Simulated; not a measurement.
# InAgO2: a single-point run

The task is a single-point run on InAgO2. The structure is shown as the input types it.

Method: density functional or hybrid calculation with the settings of its input, plane waves (as first typed).

2 further runs of the same task are left out: 1 for a known fault of the program, 1 that didn't finish.

**1. Starting point**

It takes space group R-3m (No. 166, trigonal). Conventional cell: a = 3.284 Å, b = 3.284 Å, c = 18.951 Å, α = 90.00°, β = 90.00°, γ = 120.00°. In (site symmetry -3m) is surrounded by 6 O at 2.18 Å. Around Ag (site symmetry -3m) lie 2 O at 2.08 Å. Around O (site symmetry 3m) lie 1 Ag at 2.08 Å and 3 In at 2.18 Å.

Coordinates:

```cif
data_structure
_symmetry_space_group_name_H-M 'P 1'
_symmetry_Int_Tables_number 1
_cell_length_a 6.5954
_cell_length_b 6.5954
_cell_length_c 6.5954
_cell_angle_alpha 28.834
_cell_angle_beta 28.834
_cell_angle_gamma 28.834
_cell_volume 59.01
loop_
_atom_site_label
_atom_site_type_symbol
_atom_site_fract_x
_atom_site_fract_y
_atom_site_fract_z
_atom_site_occupancy
In1 In 0.50000 0.50000 0.50000 1
Ag1 Ag 0.00000 0.00000 0.00000 1
O1 O 0.10997 0.10997 0.10997 1
O2 O 0.89003 0.89003 0.89003 1
```

**2. The calculation**

The input, input.yaml:

```yaml
crystal:
  lattice:
    - [1.6421288585, 0.9480835385, 6.3169382801]
    - [-1.6421288585, 0.9480835385, 6.3169382801]
    - [0.0, -1.896167077, 6.3169382801]
  atoms:
    - { symbol: In, position: [0.5, 0.5, 0.5] }
    - { symbol: Ag, position: [0.0, 0.0, 0.0] }
    - { symbol: O, position: [0.109969549, 0.109969549, 0.109969549] }
    - { symbol: O, position: [0.890030451, 0.890030451, 0.890030451] }
kpoints:
  mp_grid: { grid: [1, 1, 1] }
hamiltonian:
  xc: r2scan
scf:
  occupations: { method: fixed }
  n_extra_bands: 5
output:
  forces: true
  stress: true
  eigenvalues: true
```

Command:

```
> dft run input.yaml --threads 4 --pin off --max-ram 3686MiB --backend cpu --events-out ev --progress --plain --runs-dir out
```

Q: Will this input give a usable result? If not, why, and what should change?

The run converged and reported no error. Convergence says nothing about whether the input makes sense.

Look at the input: kpoints.mp_grid.grid is [1, 1, 1]. The zone is sampled at a single point, which suits only large cells or molecules.

Run again and compare: set kpoints.mp_grid.grid to [6, 6, 6].

Time and hardware: of two timed runs behind this (inputs of 4 atoms), the shorter needed 0.99 s of wall time and the longer 3 s, on 4 threads (processor not recorded). Among them: r2SCAN single point, 3 s. The program was a development build.
